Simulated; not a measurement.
# AlAs: a relaxation

The task is a relaxation on AlAs. The structure is shown as the input types it.

Computed with an electronic-structure code (Kohn-Sham DFT, with the functional, basis and potentials that each input names (as first typed), unless a step's input says otherwise).

### Step 1. The structure to begin with

It takes space group F-43m (No. 216, cubic). The conventional cell has a = 5.661 Å, b = 5.661 Å, c = 5.661 Å, α = 90.00°, β = 90.00°, γ = 90.00°. Around Al (site symmetry -43m) lie 4 As at 2.45 Å. As (site symmetry -43m) has 4 Al at 2.45 Å as nearest neighbours.

As a file:

```cif
data_structure
_symmetry_space_group_name_H-M 'P 1'
_symmetry_Int_Tables_number 1
_cell_length_a 4.0028
_cell_length_b 4.0028
_cell_length_c 4.0028
_cell_angle_alpha 60.000
_cell_angle_beta 60.000
_cell_angle_gamma 60.000
_cell_volume 45.35
loop_
_atom_site_label
_atom_site_type_symbol
_atom_site_fract_x
_atom_site_fract_y
_atom_site_fract_z
_atom_site_occupancy
Al1 Al 0.00000 0.00000 0.00000 1
As1 As 0.75000 0.75000 0.75000 1
```

### Step 2. Running it

File input.yaml:

```yaml
crystal:
  lattice:
    - [0.0, 2.8304, 2.8304]
    - [2.8304, 0.0, 2.8304]
    - [2.8304, 2.8304, 0.0]
  atoms:
    - { symbol: Al, position: [0.0, 0.0, 0.0] }
    - { symbol: As, position: [0.75, 0.75, 0.75] }
kpoints:
  mp_grid: { grid: [8, 8, 8] }
scf:
  occupations: { method: fixed }
  max_iter: 75
hamiltonian:
  xc: pbesol
  pseudopotentials: { kind: paw }
  hubbard: { sites: [{ species: Al, l: p, u_eff: 40.0 }] }
relax:
  f_tol: 0.002
  max_steps: 80
  cell: {}
output:
  forces: true
  stress: true
```

The run is started by

```bash
> dft run input.yaml --threads 1 --pin off --max-ram 2560MiB --backend cpu --events-out ev --progress --plain --runs-dir out
```

What happens when this is run?

The run converged and reported no error, with warnings (band overlap at count, forces off the residual converged image, metallic iterate). Its log warns: «a fill by count may have filled part of one level: at k-index 20 the highest filled band, -0.849710 eV, and the lowest empty band, -0.849710 eV ...»

The suspect setting: hamiltonian.hubbard.sites is [{species: Al, l: p, u_eff: 40.0}]. The Hubbard parameter is far from any physical value.

The test: delete hamiltonian.hubbard.sites.

Of two timed runs behind this (inputs of 2 atoms), the shorter needed 12 s of wall time and the longer 1.8 min, on one thread of Intel Xeon 6975P-C (Granite Rapids). Among them: PBEsol relaxation, 12 s. The hosts were shared, and the program was a development build.
